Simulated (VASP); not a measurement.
Runs of VASP 6.6.1 on MnS. The structure is cubic, space group F-43m (No. 216). Conventional cell: a = 4.947 Å, b = 4.947 Å, c = 4.947 Å, α = 90.00°, β = 90.00°, γ = 90.00°. Around Mn (site symmetry -43m) lie 4 S at 2.14 Å. Around S (site symmetry -43m) lie 4 Mn at 2.14 Å. The cell is a database's computed one.

| task | level | potentials or basis | U | cell | cutoff (eV) | smearing | ladder | gap on the mesh (eV) | pressure (GPa) | moment (μB) |
| --- | --- | --- | --- | --- | --- | --- | --- | --- | --- | --- |
| single point | PBEsol | VASP PAW PBE potentials, release 64 (Mn_pv, S) | - | atoms moved at random, drawn with an rms of 0.05 Å | 520 | fermi-dirac 0.05 eV | free | none | -1.8 | 0.23 |
| density of states | PBE+TS-HI+U | VASP PAW PBE potentials, release 64 (Mn, S) | Mn d U = 4 eV | as given | 500 | gaussian 0.05 eV | - | none | 45.7 | 4.33 |
| single point | PBEsol | VASP PAW PBE potentials, release 64 (Mn_pv, S) | - | as given | 520 | fermi-dirac 0.05 eV | free | none | -2.8 | 0.23 |
| single point | PBE | VASP PAW PBE potentials, release 64 (Mn_pv, S) | - | as given | 520 | gaussian 0.05 eV | - | none | 3.0 | (a) |

Alike in all rows: spin collinear, ferromagnetic start; k mesh 9 × 9 × 9.

Problem. Fill in the values left out.

Solution. (a) 0.24.

Caveats: the moment fell far below its start of 4 μB, so a state of higher moment may lie lower in energy (some runs); semilocal functionals often make such compounds metallic where correlation or magnetic order opens a gap, which also shifts bond lengths (some runs); the PAW data sets were made with another functional, which shifts forces and pressure a little (some runs); the pressure on the cell as given is tens of GPa (some runs); a cell with one magnetic atom can't hold antiferromagnetic order, which such compounds often take (some runs); pairwise dispersion overbinds metals, which lowers pressure and volume (some runs).

A gap of «none» marks a metal or a gap under the smearing width.

The runs don't all hold the same shells in valence.

Timing: 4 timed runs behind this (inputs of 2 atoms) took 41 s to 7.4 min of wall time each, on one MPI rank of Intel Xeon Platinum 8559C (Emerald Rapids). Of these: PBE single point, 81 s; PBEsol single point (2 runs), 41 s to 7.4 min each. Launch command of the longest: `mpirun -np 1 vasp_std > vasp.out`. The times give a sense of scale, and aren't a controlled comparison. The hosts were shared with other jobs.
